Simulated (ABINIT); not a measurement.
A calculation with ABINIT 10.8.3 (patched build) of TlBr (ASE script, structure from a POSCAR):

File run.py:

```python
import json, os
import numpy as np
from ase.units import GPa
from ase.calculators.abinit import Abinit, AbinitProfile
from ase.io import read

atoms = read('POSCAR')

profile = AbinitProfile(command='abinit', pp_paths=[os.path.abspath('pseudos')])
params = dict(
    pps='pawxml', xc='PBE',
    ecut=598.6505,
    pawecutdg=1197.301,
    kptopt=1,
    ngkpt=[7, 7, 7],
    nshiftk=1,
    shiftk=[0.0, 0.0, 0.0],
    ixc=11,
    nband=14,
    occopt=3,
    tsmear=0.05,
    nstep=100,
    tolvrs=1e-09,
    prtwf=0,
    prtden=0,
)

atoms.calc = Abinit(profile=profile, directory='run', **params)
energy = atoms.get_potential_energy()
forces = atoms.get_forces()
stress = atoms.get_stress()
print(f'energy {energy:.6f} eV')
print('forces (eV/A)')
print(np.round(forces, 5))
print('stress (GPa, Voigt, tension positive)', np.round(stress / GPa, 4))
json.dump(dict(energy=energy, forces=forces.tolist(), stress=stress.tolist(), cell=atoms.cell.tolist(), frac=atoms.get_scaled_positions(wrap=False).tolist()), open('results.json', 'w'))
```

POSCAR

```
TlBr
1.0
    3.9800000000      0.0000000000      0.0000000000
    0.0000000000      3.9800000000      0.0000000000
    0.0000000000      0.0000000000      3.9800000000
Tl Br
1 1
Direct
    0.0000000000      0.0000000000      0.0000000000
    0.5000000000      0.5000000000      0.5000000000
```

Potentials or basis: JTH PAW PBE v2.0.

Launch:

```console
$ python run.py
```

**Question.** Write the same calculation in another form: native input, structure from a POSCAR.

**Answer.** As run:

File run.abi:

```
# Pseudopotentials
pp_dirpath "./"
pseudos "Tl.GGA_PBE-JTH.xml, Br.GGA_PBE-JTH.xml"

# Structure
structure "poscar:POSCAR"
natom 2

# Plane-wave basis
ecut 22.0
pawecutdg 44.0

# k points
kptopt 1
ngkpt 7 7 7
nshiftk 1
shiftk 0.0 0.0 0.0

# Exchange and correlation
ixc 11

# Bands and occupations
nband 14
occopt 3
tsmear 0.05 eV

# SCF cycle
nstep 100
tolvrs 1.0e-9

# Output
iomode 3
prtwf 0
prtden 0
prteig 0
prtebands 0
enunit 1
```

The input POSCAR:

```
TlBr
1.0
    3.9800000000      0.0000000000      0.0000000000
    0.0000000000      3.9800000000      0.0000000000
    0.0000000000      0.0000000000      3.9800000000
Tl Br
1 1
Direct
    0.0000000000      0.0000000000      0.0000000000  Tl
    0.5000000000      0.5000000000      0.5000000000  Br
```

Potentials or basis: JTH PAW PBE v2.0.

Launch:

```bash
$ abinit run.abi > log 2>&1
```

Both were run:

|  | ASE script, structure from a POSCAR | native input, structure from a POSCAR |
| --- | --- | --- |
| Pressure | 1.2 GPa | 1.2 GPa |
| Band gap on the k mesh | 2.30 eV, direct | 2.30 eV, direct |
| Valence electrons inside the program's atomic spheres | Tl 10.68; Br 4.92 | Tl 10.68; Br 4.92 |

Keys that steer only the numerical path or the files written may differ.

Caveat: spin-orbit coupling is left out, which as a rule narrows the gap of such compounds by several tenths of an eV; an odd mesh through Γ misses points on the zone boundary, where band edges often lie.

Run times: two timed runs behind this (PBE single point; inputs of 2 atoms) took 22 s of wall time each, on one thread of Arm Neoverse V1. The hosts were shared with other jobs.
